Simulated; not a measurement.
The system is NaTiO2.

```xyz
4
Lattice="1.5066 0.8698 5.3990 -1.5066 0.8698 5.3990 0.0000 -1.7397 5.3990" Properties=species:S:1:pos:R:3 pbc="T T T"
Ti    0.0000    0.0000    8.0986
Na    0.0000    0.0000    0.0000
O     0.0000    0.0000    3.8257
O     0.0000    0.0000   12.3714
```

The cell comes from a database or a generator and needn't be the stable form of this composition.

```yaml
Program: an electronic-structure code
Task: single point
Functional: PBE
Potentials_or_basis: built-in PAW
Cutoff: "420 eV (not typed: the program's choice for these potentials)"
k_mesh: 10 × 10 × 10
Occupations: fermi-dirac, width 0.05 eV
Spin: no spin polarisation
```

On this cell: pressure 1.9 GPa; largest force 0.200 eV/Å; band gap on the k mesh none (metal or under the smearing width).

The same run follows on a disturbed copy (atoms moved at random, drawn with an rms of 0.05 Å):

```
Ti Na O
1.0
     1.50659    0.86983    5.39905
    -1.50659    0.86983    5.39905
     0.00000   -1.73966    5.39905
Ti Na O
1 1 2
Direct
  0.50976 0.48211 0.51664
  0.98508 0.01551 0.00173
  0.23420 0.22898 0.25442
  0.78038 0.74909 0.76556
```

Task: What does the disturbed cell give?

Result: The energy (extrapolated to zero smearing) moves by +4.4 meV/atom; pressure 1.1 GPa; largest force 0.454 eV/Å; band gap on the k mesh none (metal or under the smearing width).

Forces on the atoms (eV/Å):
```
Ti  -0.137  0.109 -0.419
Na   0.202 -0.071  0.200
O    0.100  0.105  0.028
O   -0.166 -0.142  0.191
```

Stress tensor (GPa, compression positive):
```
-0.62  0.31  0.71
 0.31 -1.04  0.65
 0.71  0.65  5.09
```

Caveats: an odd number of electrons without spin polarisation forces a metal; a magnetic or distorted state may lie lower; semilocal functionals often make such compounds metallic where correlation or magnetic order opens a gap, which also shifts bond lengths.

Run times: of two timed runs behind this (PBE single point; inputs of 4 atoms), the shorter took 4.6 s of wall time and the longer 42 s, on one thread of Intel Xeon at 2.3 GHz. Launch command: `dft run input.yaml --threads 1 --pin off --max-ram 3584MiB --backend cpu --events-out ev --progress --plain --runs-dir out`. The hosts were shared, so the times are rough. The program was a development build.
